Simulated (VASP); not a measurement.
A run of VASP 6.6.1 is set up as follows.

File INCAR:

```
PREC = Accurate
ENCUT = 520
EDIFF = 1E-7
ISMEAR = -1
SIGMA = 0.05
LREAL = F
LASPH = T
NELM = 80
ALGO = Normal
ISIF = 2
LWAVE = F
LCHARG = F
GGA = PE
NBANDS = 11
```

Contents of KPOINTS:

```
regular mesh
0
Gamma
  8 8 8
```

POSCAR

```
MgSe
1.0
    0.0000000000      2.9689276942      2.9689276942
    2.9689276942      0.0000000000      2.9689276942
    2.9689276942      2.9689276942      0.0000000000
Se Mg
1 1
Direct
    0.7500000000      0.7500000000      0.7500000000
    0.0000000000      0.0000000000      0.0000000000
```

Potentials or basis: VASP PAW PBE potentials, release 64 (Se, Mg).

The run is started by

```sh
$ cat potpaw_PBE.64/Se/POTCAR potpaw_PBE.64/Mg/POTCAR > POTCAR
$ mpirun -np 1 vasp_std > vasp.out
```

(1) What does it give for the band gap on the k mesh?

(2) Predict the pressure.

Answers

(1) 2.66 eV, direct.

(2) 1.3 GPa.

Run time: the PBE single point behind this (2 atoms in its input) took 11 s of wall time on one MPI rank of Intel Xeon Platinum 8488C (Sapphire Rapids). The host was shared with other jobs.
